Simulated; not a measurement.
Runs of the program on LaGe3Ir. It takes space group I4mm (No. 107, tetragonal). Conventional cell: a = 4.447 Å, b = 4.447 Å, c = 10.104 Å, α = 90.00°, β = 90.00°, γ = 90.00°. Around Ir (site symmetry 4mm) lie 5 Ge at 2.41 to 2.46 Å. La (site symmetry 4mm) has 12 Ge at 3.24 to 3.47 Å and 5 Ir at 3.43 to 3.54 Å as nearest neighbours. Around Ge (site symmetry 4mm) lie 1 Ir at 2.41 Å and 4 Ge at 2.74 Å. Ge (site symmetry 2mm) has 2 Ir at 2.46 Å and 2 Ge at 2.74 Å as nearest neighbours. The cell is a database's computed one.

```csv
level,U,hubbard projectors,double counting,gap on the mesh (eV),pressure (GPa),largest force (eV/Å)
PBEsol+U,"Ir d U = 5 eV, La f U = 5 eV",ortho-atomic (the default),fll (the default),none,-1.8,0.16
PBEsol,-,-,-,none,(c),(a)
PBEsol+U,"Ir d U = 8 eV, La f U = 8 eV",ortho-atomic (the default),fll (the default),none,-1.3,0.25
PBEsol+U,"Ir d U = 4 eV, La f U = 4 eV",ortho-atomic (the default),fll (the default),none,-1.9,(b)
PBEsol+U,"Ir d U = 2 eV, La f U = 2 eV",ortho-atomic (the default),fll (the default),none,-2.2,0.07
```

Alike in all rows: task band structure; potentials or basis built-in PAW; no spin polarisation; cell as given; k mesh 8 × 8 × 8; cutoff (eV) 420; smearing fermi-dirac 0.05 eV.

Task: Estimate the missing entries.

Result: (a) 0.04; (b) 0.13; (c) -2.4.

Caveats: the PAW data sets come from PBE, with cores solved anew for the run's functional, which leaves a small shift of forces and pressure; the magnetic or orbital state may not be the lowest (some runs); U without spin polarisation on a metal has little footing (some runs); the U is typed as a test and isn't derived for this compound (some runs).

A k mesh can miss the band edges, and the runs leave out spin-orbit coupling on Ge, Ir, La.

A gap of «none» marks a metal or a gap under the smearing width.

Not every run made on this cell is shown here.

Wall-clock times with 5 atoms in the input: PBEsol+U band structure (4 runs), 72 to 96 s each on one thread of Intel Xeon at 2.3 GHz; PBEsol band structure, 90 s on 2 threads of Arm Neoverse N1. Launch command of the longest: `dft run input.yaml --threads 1 --pin off --max-ram 3584MiB --backend cpu --events-out ev --progress --plain --runs-dir out`. Each time covers all that its run computed. The hosts were shared with other jobs. The program was a development build.
